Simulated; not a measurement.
# CuO (P1): further runs, part 2 of 2

**3. Band structure, r2SCAN+U**

Contents of input.yaml:

```yaml
crystal:
  lattice:
    - [2.34185, -1.7113, 0.0]
    - [-1.49182, -1.7113, -5.05787]
    - [2.34185, 5.1339, 0.0]
  atoms:
    - { symbol: Cu, position: [0.32132716, 0.95657656, 0.29054178] }
    - { symbol: Cu, position: [0.67867284, 0.04342344, 0.70945822] }
    - { symbol: Cu, position: [0.3225567, 0.52186451, 0.68364633] }
    - { symbol: Cu, position: [0.6774433, 0.47813549, 0.31635367] }
    - { symbol: O, position: [0.41767164, 0.70732048, 0.00989985] }
    - { symbol: O, position: [0.41392836, 0.79267952, 0.65850015] }
    - { symbol: O, position: [0.22493959, 0.34816805, 0.07342398] }
    - { symbol: O, position: [0.94346041, 0.15183195, 0.25817602] }
hamiltonian:
  xc: r2scan
  pseudopotentials: { kind: paw }
  hubbard: { sites: [{ species: Cu, l: d, u_eff: 4.5 }] }
kpoints:
  mp_grid: { grid: [9, 5, 5] }
  band_path:
    path:
      - [[0.5, 0.0, 0.0], [0.0, 0.0, 0.0], [0.0, -0.5, 0.0]]
      - [[0.5, -0.5, 0.0], [0.0, 0.0, 0.0], [0.0, 0.5, -0.5]]
      - [[0.5, 0.5, -0.5], [0.0, 0.0, 0.0], [0.0, 0.0, -0.5]]
      - [[0.5, 0.0, -0.5], [0.0, 0.0, 0.0]]
    npoints: 10
scf:
  occupations: { method: fermi_dirac, width: 0.05 }
  n_extra_bands: 20
output:
  forces: true
  stress: true
  eigenvalues: true
  fatbands: false
```

Potentials or basis: built-in PAW.

Launch:

```
dft run input.yaml --threads 4 --pin off --max-ram 11264MiB --backend cpu --events-out ev --progress --plain --runs-dir out
```

Standard output:

```text
Warning: RAYON_NUM_THREADS=4 ignored (pool sized by the plan → 4); use --threads N
Cu: projections on atomic orbitals take those of the free atom [Ne] 3s2 3p6 3d10 4s1, of charge +0.00 (hamiltonian.pseudopotentials.projection_atoms); the dataset's partial waves leave at most 2.0e-6 of an orbital's norm unspanned inside its sphere
O: projections on atomic orbitals take those of the free atom [He] 2s2 2p4, of charge +0.00 (hamiltonian.pseudopotentials.projection_atoms); the dataset's partial waves leave at most 1.9e-8 of an orbital's norm unspanned inside its sphere
scf.n_extra_bands = 20 over 50 filled bands (N_el = 100.0): the run solves 70 bands
Engine: dft, x86_64-unknown-linux-gnu
Pseudopotentials: kind: paw
Pseudopotential: Cu, paw, valence charge 19, recommended cutoff 500 eV (meta_gga), Cu.paw
Pseudopotential: O, paw, valence charge 6, recommended cutoff 500 eV (meta_gga), O.paw
Functional definition: r2SCAN
  parameter k0 = 0.174
  parameter k1 = 0.065
  parameter a1 = 4.9479
  exchange = r2scan_x(k0 = k0, k1 = k1, a1 = a1)
  correlation = r2scan_c
[... 62 lines left out ...]
  E_ewald      = -12968.014858
  E_core_change = -1.332196  (= ΣΔE_core)
  E_smearing   = -0.029433  (= −TS)
  E_closure    = -0.000000  (closes the sum)
  Σ components = -28778.523970   (vs F -28778.523970, Δ=0.00e0)
--- Forces (eV/Å), atoms counted from 1 ---
  atom   1  Cu     3.78628946    -0.33193663     2.70192856
  atom   2  Cu     5.52122075    -5.59810107   -14.84618540
  atom   3  Cu     0.29809748     2.19984914     8.41067548
  atom   4  Cu     5.54942368     0.11542634    -3.39868973
  atom   5  O      2.08731240     1.90549971     1.28582154
  atom   6  O     -5.93803217     1.81639561     7.24846122
  atom   7  O     -7.33314907    -1.68334467     2.74214859
  atom   8  O     -3.97106613     1.57625976    -4.14416255
  max |Σ_I F_I| component: 9.64e-5 eV/Å
--- Stress (GPa, compression-positive) ---
       45.149281       1.430449      -2.901472
        1.430458      34.186413      19.576009
       -2.901487      19.576011      76.696851
  P = ⅓ Tr σ = 52.0108 GPa (520.108 kbar)
--- Band table (eV; the first three rows and the last of 113) ---
  k-point 0: bands = ["-105.0486", "-104.3825", "-104.1711", "-104.1437", "-61.1453", "-60.9679", "-60.6039", "-60.5031", "-60.4810", "-60.3045", "-60.2129", "-60.0045", "-59.9522", "-59.9287", "-59.7676", "-59.7568", "-10.2630", "-9.6292", "-8.1040", "-7.6630", "2.3782", "3.2254", "3.5807", "4.2496", "4.3419", "4.5497", "4.7581", "5.1902", "5.7042", "5.9552", "6.1378", "6.2922", "6.4646", "6.6488", "6.8213", "6.9876", "7.3665", "7.5564", "7.7296", "7.9015", "8.0830", "8.4665", "8.7278", "9.3661", "9.7372", "10.3561", "10.5506", "10.7651", "10.9589", "11.5037", "11.6176", "12.0105", "12.1955", "16.4416", "16.8594", "19.2335", "20.6582", "21.9078", "22.2160", "25.4773", "25.6304", "26.2839", "27.5413", "27.6898", "28.5786", "29.3801", "30.3403", "30.6323", "31.2964", "31.7226"]
  k-point 1: bands = ["-105.0485", "-104.3823", "-104.1710", "-104.1435", "-61.1453", "-60.9679", "-60.6039", "-60.5031", "-60.4810", "-60.3045", "-60.2129", "-60.0045", "-59.9522", "-59.9287", "-59.7676", "-59.7568", "-10.2229", "-9.6631", "-8.1251", "-7.6564", "2.3927", "3.1797", "3.6295", "4.1155", "4.3201", "4.6378", "4.8462", "5.2883", "5.6996", "5.9126", "6.1403", "6.3079", "6.4874", "6.6618", "6.8092", "7.0356", "7.3888", "7.5608", "7.6926", "7.8646", "8.0357", "8.5485", "8.7486", "9.1539", "9.6326", "10.3650", "10.4576", "10.7869", "10.9563", "11.3535", "11.6193", "12.0989", "12.5694", "16.2908", "16.8002", "19.1128", "20.7857", "21.6284", "22.9727", "24.9684", "25.4085", "26.4476", "27.1978", "28.2190", "28.6849", "29.4877", "29.8054", "30.6619", "31.2459", "31.5552"]
  k-point 2: bands = ["-105.0483", "-104.3821", "-104.1707", "-104.1434", "-61.1453", "-60.9679", "-60.6039", "-60.5031", "-60.4810", "-60.3045", "-60.2129", "-60.0045", "-59.9522", "-59.9288", "-59.7676", "-59.7568", "-10.1437", "-9.7323", "-8.1572", "-7.6476", "2.4148", "3.1525", "3.6476", "3.9015", "4.4254", "4.7635", "4.8856", "5.3753", "5.7265", "5.9134", "6.1529", "6.3475", "6.5070", "6.7250", "6.8308", "7.0680", "7.4062", "7.5069", "7.6428", "7.7852", "7.9974", "8.5211", "8.7889", "8.9191", "9.5543", "10.3042", "10.4092", "10.8216", "10.9490", "11.0353", "11.6801", "12.2386", "13.2752", "15.6920", "16.8266", "18.9520", "20.9526", "21.8665", "23.5092", "24.7312", "25.1260", "25.9751", "27.2043", "28.1503", "28.7294", "29.5645", "30.1336", "30.5932", "31.2431", "31.6385"]
  k-point 112: bands = ["-105.0482", "-104.3815", "-104.1701", "-104.1434", "-61.1446", "-60.9671", "-60.6161", "-60.5082", "-60.4832", "-60.3086", "-60.2118", "-60.0108", "-59.9516", "-59.9288", "-59.7744", "-59.7651", "-9.8481", "-9.1498", "-8.1148", "-7.4391", "2.3958", "3.2865", "3.5320", "3.7313", "3.9231", "4.3660", "4.8023", "5.4741", "5.5533", "5.8500", "5.9276", "6.4008", "6.5619", "6.7747", "7.0213", "7.4179", "7.5204", "7.7521", "7.8593", "7.9232", "8.1901", "8.4159", "8.6361", "9.0611", "9.4387", "9.6912", "10.1166", "10.3524", "10.6988", "11.1931", "11.6796", "12.0741", "14.4308", "16.2178", "17.1959", "18.3771", "20.1653", "20.4078", "21.9782", "23.0152", "23.4346", "24.7593", "25.6253", "27.3471", "27.5283", "28.6078", "28.8428", "29.7929", "30.6423", "31.1799"]
Occupation matrices written to <dir>
```

bands.tsv:

```text
[... 96 lines left out ...]
```

Wall time 77 s (4 threads of AMD EPYC 7R43 (Zen 3), shared host); peak memory 1.2 GiB.

Results:

```yaml
Free_energy: -28778.5240 eV
Pressure: 52.0 GPa
Largest_force: 16.800 eV/Å
Band_gap_on_the_k_mesh: none (metal or under the smearing width)
```

Forces in eV/Å, atoms in the order of the input:
```
Cu    3.786  -0.332   2.702
Cu    5.521  -5.598 -14.846
Cu    0.298   2.200   8.411
Cu    5.549   0.115  -3.399
O     2.087   1.905   1.286
O    -5.938   1.816   7.248
O    -7.333  -1.683   2.742
O    -3.971   1.576  -4.144
```

Levels at the corners of the path, in eV from the Fermi level:
```tsv
point	band 47	band 48	band 49	band 50	band 51	band 52	band 53	band 54
X	-1.47	-0.80	-0.69	-0.49	0.01	0.85	3.39	4.88
Γ	-0.85	-0.64	-0.44	0.10	0.22	0.61	0.80	5.04
Y	-1.06	-0.63	-0.49	0.08	0.44	0.70	1.80	2.91
L	-1.50	-0.93	-0.71	-0.17	0.50	0.94	3.20	4.86
Γ	-0.85	-0.64	-0.44	0.10	0.22	0.61	0.80	5.04
Z	-0.94	-0.82	-0.66	-0.41	-0.17	0.64	2.13	2.90
N	-1.22	-1.15	-0.68	-0.38	0.11	0.60	3.56	5.01
Γ	-0.85	-0.64	-0.44	0.10	0.22	0.61	0.80	5.04
M	-1.01	-0.57	-0.48	-0.39	0.29	0.86	2.03	4.14
R	-1.37	-1.11	-0.52	-0.44	-0.09	0.45	2.97	4.96
Γ	-0.85	-0.64	-0.44	0.10	0.22	0.61	0.80	5.04
```

Eigenvalues of the final occupation matrices:
```
  site  spin  trace               eigenvalues
site 1     1   4.75  0.88 0.94 0.97 0.98 0.99
site 2     1   4.81  0.87 0.97 0.98 0.99 1.00
site 3     1   4.74  0.80 0.97 0.99 0.99 0.99
site 4     1   4.78  0.85 0.96 0.97 0.99 0.99
```

Caveat: the pressure on the cell as given is tens of GPa; the run has no spin polarisation; U without spin polarisation on a metal has little footing; the PAW data sets come from PBE, with cores solved anew for the run's functional, which leaves a small shift of forces and pressure; forces of over 1 eV/Å show positions far from the minimum, so gaps and moduli don't describe the material at rest.
